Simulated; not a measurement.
# Mg3Sb2 under changes of volume

One of the cells (26.342 Å³/atom); the others are scaled copies at fixed shape and fractional positions:

```xyz
5
Lattice="4.5820 0.0000 0.0000 -2.2910 3.9681 0.0000 0.0000 0.0000 7.2440" Properties=species:S:1:pos:R:3 pbc="T T T"
Sb    2.2910    1.3227    5.5417
Sb    0.0000    2.6454    1.7023
Mg    0.0000    0.0000    0.0000
Mg    2.2910    1.3227    2.6803
Mg    0.0000    2.6454    4.5637
```

```yaml
Program: an electronic-structure code
Functional: PBEsol
Potentials_or_basis: all-electron LAPW, scalar-relativistic
Cutoff: 198 eV (chosen from the basis error)
Basis_error_allowed: 0.001 eV/atom
k_mesh: 7 × 7 × 4
Occupations: fermi-dirac, width 0.05 eV
Spin: no spin polarisation
```

| volume (Å³/atom) | energy over the lowest point (meV/atom) | pressure (GPa) | gap on the mesh (eV) | largest force (eV/Å) |
| --- | --- | --- | --- | --- |
| 24.762 | 9.72 | 2.6 | 0.39 | 0.675 |
| 25.288 | 3.05 | 1.5 | 0.41 | 0.595 |
| 25.815 | 0.00 | 0.4 | 0.38 | 0.520 |
| 26.342 | ? | ? | ? | ? |
| 26.869 | 3.28 | -1.4 | 0.33 | 0.385 |
| 27.396 | 9.02 | -2.1 | 0.31 | 0.324 |
| 27.923 | 17.13 | -2.8 | 0.28 | 0.267 |

Task: What does the run at 26.342 Å³/atom give?

Result: Energy over the lowest point 0.18 meV/atom; pressure -0.5 GPa; gap on the mesh 0.36 eV; largest force 0.450 eV/Å.

Worked out: A Birch-Murnaghan fit of order 3 (a polynomial in V^(-2/3)) to the other rows has its minimum at 26.04 Å³/atom with B0 = V·E''(V) = 47 GPa and B' = 4.2 at fixed shape and positions, which overstates the stiffness. It gives 0.18 meV/atom at 26.342 Å³/atom, against the run's 0.18, and -dE/dV = -0.5 GPa, against -0.5. A parabola through the other rows of the gap, of slope -1.06 eV per unit of ln V there, gives 0.36 eV, against the run's 0.36.

Energies are extrapolated to zero smearing.

Caveats: spin-orbit coupling is left out, which moves the levels of the heavy elements; an odd mesh through Γ misses points on the zone boundary, where band edges often lie.

Timing: 7 timed runs behind this (PBEsol single point; inputs of 5 atoms) took 7.4 to 7.7 s of wall time each (median 7.5 s), on 4 threads of Arm Neoverse V1. Launch command: `dft run input.yaml --threads 4 --pin off --max-ram 12288MiB --backend cpu --events-out ev --progress --plain --runs-dir out`. The hosts were shared, so the times are rough. The program was a development build.
